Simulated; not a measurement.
**TlCl: zone-centre modes at 4 GPa**

Theory: DFT LDA, scalar-relativistic, plane waves, PAW. Settings: 420 eV plane-wave cutoff, Γ-centred 8×8×8 mesh, fixed occupations. No spin polarisation. Phonons by linear response, acoustic sum rule imposed.

The cell, relaxed at 4 GPa:
```xyz
2
Lattice="0.0000 2.9917 2.9917 2.9917 0.0000 2.9917 2.9917 2.9917 0.0000" Properties=species:S:1:pos:R:3 pbc="T T T"
Tl    0.0000    0.0000    0.0000
Cl    2.9917    2.9917    2.9917
```

Spin–orbit coupling is left out, which matters for heavy elements. The run warned that the force constants aren't converged on this k mesh, so the frequencies and all that is formed from them are rough.

Optical modes at Γ (transverse, no macroscopic field); i marks an imaginary frequency:
| frequency (THz) | degeneracy | IR intensity of the level ((D/Å)²/amu) |
| --- | --- | --- |
| 3.65 | 3 | 9.36 |

All 3 optical modes at Γ are real: no displacement of atoms at fixed cell lowers the energy to second order. Strains and modes at other wave vectors aren't tested by this run.

| Item | Value |
| --- | --- |
| Electronic dielectric constant ε∞ (principal values) | 6.15 |
| Static dielectric constant ε0 (principal values) | 14.5 |
| Refractive index √ε∞, mean | 2.48 |
| Kohn–Sham gap on the mesh | 1.22 eV |

Born effective charges (e):
| atom | Z*xx | Z*yy | Z*zz | mean |
| --- | --- | --- | --- | --- |
| Tl (atom 1) | 2.02 | 2.02 | 2.02 | 2.02 |
| Cl (atom 2) | -2.02 | -2.02 | -2.02 | -2.02 |

This rock-salt form isn't the usual stable structure of the compound at low pressure.

Timing: the LDA phonon run behind this needed 32 s of wall time on one thread (processor not recorded). The program was a development build.
